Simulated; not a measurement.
A crystal relaxed with r2SCAN+rVV10 in a PAW code has space group Fm-3m (No. 225) and a = 8.673 Å.

```csv
atom,site,x,y,z
Sn,4a,0.0000,0.0000,0.0000
Sn,4b,0.5000,0.0000,0.0000
Xx,24e,0.2721,0.0000,0.0000
```

The r2SCAN gap is indirect, 3.31 eV (X to L), below the direct gap of 3.83 eV at L. With HSE06 the valence top lies at X and the conduction bottom at L, 4.06 eV higher; the smallest vertical gap, at L, is 4.62 eV. Meshes: r2SCAN 6×6×6, HSE06 4×4×4. r2SCAN's ε∞ is 2.4 in all directions.

Task: Which element is Xx?
A. F
B. I
C. Br
D. H

Result: A. Xx is F: SnF3 (started from an entry of an open crystallographic database). Sn has 6 F at 2.36 Å; Sn has 6 F at 1.98 Å; F has 2 Sn at 1.98–2.36 Å.

Spin-unpolarised throughout; all numbers are computed.

Spin-orbit coupling is left out, which matters wherever the heavy atoms make up the band edges.

The meshes of the hybrids are coarse, so their gaps aren't converged to the digits shown.

For a response run the program warns that the ground state's bands aren't all converged, so ε∞ carries an extra error.
